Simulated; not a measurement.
# ZrSiO4 (Zircon) (I4_1/amd): equation of state

How stiff is ZrSiO4 (Zircon) in PBE, and what volume does it want? The cell is scaled to several volumes.

Everything below comes from runs of the program. Logs are shortened: lines on timing, memory, paths and dates and some standing lists are left out, and cuts for length are marked.

### Step 1. The crystal as given

It takes space group I4_1/amd (No. 141, tetragonal). The conventional cell has a = 6.607 Å, b = 6.607 Å, c = 5.982 Å, α = 90.00°, β = 90.00°, γ = 90.00°. Zr (site symmetry -4m2) has 8 O at 2.13 to 2.27 Å as nearest neighbours. Si (site symmetry -4m2) is surrounded by 4 O at 1.62 Å. O (site symmetry m) has 1 Si at 1.62 Å as nearest neighbours.

### Step 2. Equation of state, PBE

Potentials or basis: all-electron LAPW, scalar-relativistic.

This step only gathers the single runs of the series.

What came out:

- Equilibrium volume: 11.19 Å³/atom
- Bulk modulus at fixed shape and positions: 225 GPa
- Pressure derivative of the bulk modulus: 4.2

Energy against volume, from the lowest point:
```csv
volume (Å³/atom),energy (meV/atom)
10.228,67.09
10.445,38.49
10.663,18.30
10.880,5.72
11.098,0.00
11.316,0.49
11.533,6.58
```

Caveat: the cell was scaled at fixed shape and fractional positions, which overstates the stiffness of a crystal with free parameters, most of all of layers and chains.

Cost: the PBE equation of state behind this (12 atoms in its input) took 8.6 min on 8 threads of Intel Xeon at 2.5 GHz (Skylake/Cascade Lake). The host was shared with other jobs. The program was a development build.
